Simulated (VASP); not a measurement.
InTe:

```
CELL_PARAMETERS angstrom
0.00000 3.07907 3.07907
3.07907 0.00000 3.07907
3.07907 3.07907 0.00000
ATOMIC_POSITIONS crystal
In 0.00000 0.00000 0.00000
Te 0.50000 0.50000 0.50000
```

| Quantity | Value |
| --- | --- |
| Program | VASP 6.6.1 |
| Task | relaxation of cell and atoms |
| Functional | HSE06 |
| Potentials or basis | VASP PAW PBE potentials, release 64 (In_d, Te) |
| Cutoff | 520 eV |
| k mesh | 6 × 6 × 6 |
| Occupations | gaussian, width 0.03 eV |
| Spin | no spin polarisation |

At the start: pressure 1.1 GPa; volume 29.19 Å³/atom.

Problem. How do energy, volume and symmetry change on relaxing?

Solution. Over 4 steps the energy falls by 2.4 meV/atom and the volume is 29.86 Å³/atom (+2.3 %); space group Fm-3m (No. 225, to 0.05 Å).

The path:
```csv
step,energy change (eV),largest force (eV/Å),pressure (GPa),volume (Å³)
1,0.0000,0.0000,1.06,58.38
2,-0.0047,0.0000,-0.19,60.04
3,-0.0049,0.0000,-0.07,59.80
4,-0.0048,0.0000,0.00,59.71
```

Final structure:
```yaml
crystal:
  lattice:
    - [0.00000, 3.10228, 3.10228]
    - [3.10228, 0.00000, 3.10228]
    - [3.10228, 3.10228, 0.00000]
  atoms:
    - { symbol: In, position: [0.00000, 0.00000, 0.00000] }
    - { symbol: Te, position: [0.50000, 0.50000, 0.50000] }
```

Caveat: the PAW data sets were made with another functional, which shifts forces and pressure a little.

Cost: the HSE06 cell relaxation behind this (2 atoms in its input) took 8.8 min of wall time on 4 MPI ranks of Intel Xeon 6975P-C (Granite Rapids). Launch command: `mpirun -np 4 vasp_std > vasp.out`. The host was shared with other jobs.
